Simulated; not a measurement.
# Calculated gradients around a point defect for BaF2 with an F vacancy

Defect: an F vacancy, cell charge +1, 23 atoms; a supercell of BaF2 (fluorite type, Fm-3m) built from a computed structure from the Materials Project (it need not be an observed phase), with all atoms left at the host's positions.

```cif
data_Ba8F15
_symmetry_space_group_name_H-M 'F-43m'
_symmetry_Int_Tables_number 216
_cell_length_a 12.4515
_cell_length_b 12.4515
_cell_length_c 12.4515
_cell_angle_alpha 90.000
_cell_angle_beta 90.000
_cell_angle_gamma 90.000
loop_
_atom_site_label
_atom_site_type_symbol
_atom_site_symmetry_multiplicity
_atom_site_Wyckoff_symbol
_atom_site_fract_x
_atom_site_fract_y
_atom_site_fract_z
Ba1 Ba 16 e 0.3750 0.1250 0.3750
Ba4 Ba 16 e 0.8750 0.8750 0.6250
F9 F 24 g 0.7500 0.0000 0.7500
F15 F 4 b 0.0000 0.5000 0.0000
F16 F 4 d 0.7500 0.7500 0.7500
F17 F 24 f 0.0000 0.7500 0.0000
F23 F 4 c 0.2500 0.2500 0.2500
```

One atom of each set is listed; the run and its k-mesh use a cell of 23 atoms with edges of 8.80, 8.80, 8.80 Å.

The vacancy sits at fractional position (0.5000, 0.0000, 0.5000).

Method: Kohn–Sham DFT, PBE, plane waves and PAW, scalar-relativistic, 420 eV cutoff, Γ-centred 3×3×3 k-points, Fermi–Dirac smearing 0.01 eV, cell charge +1.

C_Q = eQV_zz/h, which is 24.18 MHz for Q = 1 b and V_zz = 10²¹ V/m²; η = (V_xx − V_yy)/V_zz.

Moments used: Q(137Ba) = 236.0 mb. A dash for C_Q marks nuclei without such a moment.

Question: What gradients do the nuclei at and around the defect feel?

Answer: The run is not spin-polarised.

| site | atoms alike | distance (Å) | V_zz (10²¹ V/m²) | η | C_Q (MHz) |
| --- | --- | --- | --- | --- | --- |
| Ba1 | 4 | 2.70 | 17.96 | 0.00 | 102 |
| F17 | 6 | 3.11 | 1.12 | 0.11 | – |
| F9 | 6 | 4.40 | -0.42 | 0.91 | – |
| Ba4 | 4 | 5.16 | -1.21 | 0.00 | -6.89 |
| F16 | 1 | 5.39 | 0.00 | – | – |
| F23 | 1 | 5.39 | 0.00 | – | – |
| F15 | 1 | 6.23 | 0.00 | – | – |

In the pure host every site is cubic and has no gradient, so all of these come from the defect and its images.

The defect repeats with the cell of 23 atoms, so it feels its images. F9, Ba4, F16, F23 and F15 lie about as near to a second image as to the first, so V_zz and η there (zeros too) aren't those beside a lone defect. A uniform background compensates the cell's charge. Without spin–orbit coupling (the program notes it for Ba) the gradients can shift by some per cent, and by up to a factor of two, as the program warns. The neighbours have not yet relaxed around the defect (largest force 1.0 eV/Å), and relaxing can change the values around it severalfold. Where η is near 1 the sign of V_zz means little.

The run behind this (23 atoms in its input) took 24 s on one thread of Intel Xeon Platinum 8488C (Sapphire Rapids). Command: `dft run input.yaml --threads 1 --pin off --max-ram 2560MiB --backend cpu --events-out ev --progress --plain --runs-dir out`. The machine was shared, and the program was a development build.
